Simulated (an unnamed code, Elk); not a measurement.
Core levels against volume in YN

```xyz
2
Lattice="0.0000 2.4385 2.4385 2.4385 0.0000 2.4385 2.4385 2.4385 0.0000" Properties=species:S:1:pos:R:3 pbc="T T T"
Y     0.0000    0.0000    0.0000
N     2.4385    2.4385    2.4385
```

Atom numbers follow the list: Y1, N2.

The conventional cell has a = 4.877 Å, b = 4.877 Å, c = 4.877 Å, α = 90.00°, β = 90.00°, γ = 90.00°. Y (atom 1) is surrounded by 6 N at 2.44 Å. N (atom 2) has 6 Y at 2.44 Å as nearest neighbours.

The cell is COD entry 9008768, as deposited and not checked against the literature; nothing was relaxed.

Theory: Elk 11.2.3 with local patches, DFT, PBE, all-electron APW+lo, Dirac cores, scalar-relativistic bands.

The runs use a Γ-centred 10×10×10 k mesh, Fermi–Dirac smearing of 0.0272 eV, R·Kmax = 8 on the mean sphere radius, lmax = 10, no spin polarisation; the unnamed code's LAPW agrees with Elk's plain run of this crystal within 0.15 eV in the gap (where the two part, Elk's levels and gaps are left out).

The cell is scaled evenly. Fractional coordinates are held (clamped ions).

Sphere radii are held at Y 2.50, N 1.73 bohr; cores are solved by the Dirac equation on point nuclei.

Only quantities that a quadratic follows smoothly over the whole series are listed; rougher ones are left out.

```csv
ln(V/Vcell),Y 3d5/2 below the valence top (eV),N 1s below the valence top (eV)
-0.0619,142.266,374.604
-0.0408,142.405,374.659
-0.0305,142.473,374.686
-0.0202,142.540,374.712
-0.0101,142.607,374.739
0.0000,142.672,374.765
0.0100,142.736,374.790
0.0198,142.800,374.816
0.0296,142.863,374.841
0.0583,143.043,374.911
```

Question: Fit the series: how does the valence top move against each core level?

Answer: Least-squares fits y = p0 + p1 x + p2 x² to the rows give Y 3d5/2 below the valence top (eV): p1 = 6.47, p2 = -1.6; N 1s below the valence top (eV): p1 = 2.56, p2 = -0.75. Were the core levels fixed on an absolute scale, p1 would be the deformation potential of the valence top; they shift too, and differently on each atom.

Question: One run, at ln(V/Vcell) = 0.0392, is withheld. Predict its row.

Answer: The fits give 142.923, 374.864; the run gave 142.925, 374.865.

Wall-clock with 2 atoms in the input: unnamed code, 7.8 s, on one thread of Arm Neoverse V2 (where recorded). Time covers all that its run computed. Some hosts were shared with other jobs. The unnamed code was a development build.
